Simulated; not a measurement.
The system is MoSeS, a slab with vacuum.

```
Mo Se S
1.0
     3.24981    0.00000    0.00000
    -1.62490    2.81442    0.00000
     0.00000    0.00000   22.18204
Mo Se S
2 2 2
Direct
  0.66667 0.33333 0.45028
  0.33333 0.66667 0.15159
  0.33333 0.66667 0.37457
  0.33333 0.66667 0.52594
  0.66667 0.33333 0.22068
  0.66667 0.33333 0.08254
```

- Program: an electronic-structure code
- Task: single point
- Functional: PBEsol
- Potentials or basis: built-in PAW
- Cutoff: 420 eV (not typed: the program's choice for these potentials)
- k mesh: 9 × 9 × 2
- Occupations: fermi-dirac, width 0.05 eV
- Spin: no spin polarisation

On this cell: largest force 0.175 eV/Å; band gap on the k mesh 0.70 eV, direct.

The same run follows on a disturbed copy (atoms moved at random, drawn with an rms of 0.05 Å):

```xyz
6
Lattice="3.2498 0.0000 0.0000 -1.6249 2.8144 0.0000 0.0000 0.0000 22.1820" Properties=species:S:1:pos:R:3 pbc="T T T"
Mo    1.6451    0.9301    9.9642
Mo    0.0667    1.8131    3.3684
Se   -0.0216    1.8827    8.2750
Se    0.0025    1.8745   11.6624
S     1.5666    0.9385    4.8664
S     1.6569    0.9431    1.8174
```

What changes?

The energy moves by +25.6 meV/atom; largest force 2.261 eV/Å; band gap on the k mesh 0.65 eV, direct.

Forces in eV/Å, atoms in the order of the input:
```
Mo  -0.511  0.174  0.145
Mo  -1.594  1.285 -0.960
Se   0.347 -0.117  0.275
Se   0.163 -0.058 -0.451
S    1.284 -0.712  0.636
S    0.311 -0.571  0.355
```

Stress tensor (GPa, compression positive):
```
-1.95 -0.25  0.89
-0.25 -2.44 -0.07
 0.89 -0.07 -0.81
```

Caveats: odd divisions of the mesh miss points on the zone boundary, where band edges often lie, so the gap on the mesh can be too wide; the PAW data sets come from PBE, with cores solved anew for the run's functional, which leaves a small shift of forces and pressure.

A k mesh can miss the band edges.

Timing: of two timed runs behind this (PBEsol single point; inputs of 6 atoms), the shorter needed 17 s of wall time and the longer 38 s, on one thread of Intel Xeon at 2.3 GHz. Launch command: `dft run input.yaml --threads 1 --pin off --max-ram 3584MiB --backend cpu --events-out ev --progress --plain --runs-dir out`. The hosts were shared, and the program was a development build.
